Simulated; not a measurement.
Bulk crystal (Ge$_{2}$Pt) after relaxation:

Space group Pnnm (No. 58). a = 5.825 Å, b = 6.273 Å, c = 2.998 Å, α = 90.00°, β = 90.00°, γ = 90.00°
```csv
atom,site,symmetry,x,y,z
Ge,4g,..m,0.1693,0.6277,0.0000
Pt,2a,..2/m,0.0000,0.0000,0.0000
```

Miller indices refer to the conventional cell of Pnnm (No. 58), a = 5.825 Å, b = 6.273 Å, c = 2.998 Å, α = 90.00°, β = 90.00°, γ = 90.00°.

The (010) slab of 12 planes, 11.0 Å thick with 15 Å of vacuum as cut; outer planes Ge (top) and Ge (bottom).

Computed with an electronic-structure code, DFT PBE, scalar-relativistic, plane waves, PAW. Settings: cutoff 420 eV, Γ-centred mesh 12×6×1 on the computed 12-atom cell, Gaussian smearing of 0.10 eV; no spin polarisation. The cell repeats along c with a dipole correction in the vacuum.

The slab's inner planes relax by over 3 % too, so it holds no bulk-like region.

Results for the relaxed slab:

```
Surface energy (mean of both faces) : 1.02 J/m²
Work function                       : 4.53 eV
```

Relaxation lowers the energy by 0.048 J/m² a face; the largest move is 0.126 Å.

```
plane (bottom to top)  atoms  spacing to next, bulk (Å)  relaxed (Å)  change (%)
                    1     Ge                      0.801        0.808        +0.9
                    2     Pt                      0.801        0.674       -15.8
                    3     Ge                      1.535        1.586        +3.3
                    4     Ge                      0.801        0.770        -3.9
                    5     Pt                      0.801        0.789        -1.5
                    6     Ge                      1.535        1.550        +1.0
                    7     Ge                      0.801        0.789        -1.5
                    8     Pt                      0.801        0.770        -3.9
                    9     Ge                      1.535        1.586        +3.3
                   10     Ge                      0.801        0.674       -15.8
                   11     Pt                      0.801        0.808        +0.9
                   12     Ge
```

With no bulk-like middle, the error of these values can't be bounded. Other terminations of this plane can be more stable.

Spin-orbit coupling is left out, which matters for the bands of heavy elements.

γ = (E_slab − N·E_bulk)/2A = 2.216 eV / (2 × 17.46 Å²) = 63.4 meV/Å² = 1.02 J/m², with N = 12 atoms.

The relaxation is concentrated just below the surface: the spacing between the outermost Pt plane and the Ge plane beneath it shrinks by 15.8 %, while the outer Ge–Pt spacing barely changes. The outer Ge and Pt planes therefore move inward almost together. The bulk geometry suggests why. The cut runs through the wide Ge–Ge gap and leaves the short Ge–Ge pairs, which straddle each Pt plane, intact; the bonds it severs are Pt–Ge contacts across the gap. The outermost Pt thus loses a Ge neighbour on the vacuum side and is probably drawn towards its remaining partners on the inner side, strengthening those bonds to compensate for the lost one. Keeping the Ge pairs whole also fits the small energy gain of 0.048 J/m² a face, since no broken Ge–Ge bonds are left to drive a strong reconstruction, although a reconstruction with a larger surface period is not excluded. Without surface energies for other orientations, the value of 1.02 J/m² doesn't establish (010) as the preferred cleavage plane or a dominant crystal facet.

Wall times, where recorded: PBE single point (2 runs, 6 to 12 atoms), 5.9 to 45 s each; PBE cell relaxation (6 atoms), 58 s; PBE relaxation (12 atoms), 3.1 min. They ran on 4 threads of Arm Neoverse V2. Launch command: `dft run input.yaml --threads 4 --pin off --max-ram 9216MiB --backend cpu --events-out ev --progress --plain --runs-dir out`. This isn't a like-for-like benchmark. The hosts were shared with other jobs. The program was a development build.
